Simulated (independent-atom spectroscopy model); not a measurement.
# Microprobe k-ratios of Li₂GePbS₄

Material: Li₂GePbS₄, density 4.245 g/cm³ (from a cell in the Crystallography Open Database). Simulated microprobe data: single-scattering Monte Carlo (8000 tracks, Dirac elastic cross sections, Joy-Luo stopping), k-ratios against notional pure-element standards, absorption on the way out, no fluorescence or Coster-Kronig feeding. H to Be give no line.

Beam 20 keV at normal incidence, take-off angle 40°.

| line | mass share (%) | k-ratio | k / mass fraction | escaping fraction | mean depth (nm) |
| --- | --- | --- | --- | --- | --- |
| Ge Lα | 17.2 | 0.114 | 0.66 | 0.40 | 700 |
| Pb Mα | 49.1 | 0.430 | 0.88 | 0.72 | 660 |
| S Kα | 30.4 | 0.279 | 0.92 | 0.71 | 660 |

Run: 0.65 s of CPU time on 1 thread of Intel(R) Xeon(R) Processor @ 2.60GHz (shared host), peak memory 0.87 GiB. The time includes the standards where they had not yet been cached.
